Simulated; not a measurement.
## WO3: what each run costs

Cell: 16 atoms, space group P-42_1m, a = 7.589 Å, b = 7.589 Å, c = 3.886 Å, α = 90.00°, β = 90.00°, γ = 90.00°.

All runs are DFT with the program on 1 thread of Arm Neoverse V2 (aarch64; 8 cores open to the job, memory cap 2.5 GiB, no GPU), a shared host.

(1) Rank the runs by wall time, shortest first.
A. single point, PBE, 420 eV, 3×3×5 k-points, smearing 0.02 eV
B. single point, PBE with spin–orbit coupling, 420 eV, 3×3×5 k-points, smearing 0.02 eV
C. single point, r2SCAN, 500 eV, 3×3×5 k-points, smearing 0.02 eV

Answers

(1) A (21 s, 0.48 GiB), C (42 s, 0.87 GiB), B (2.9 min, 1.3 GiB).
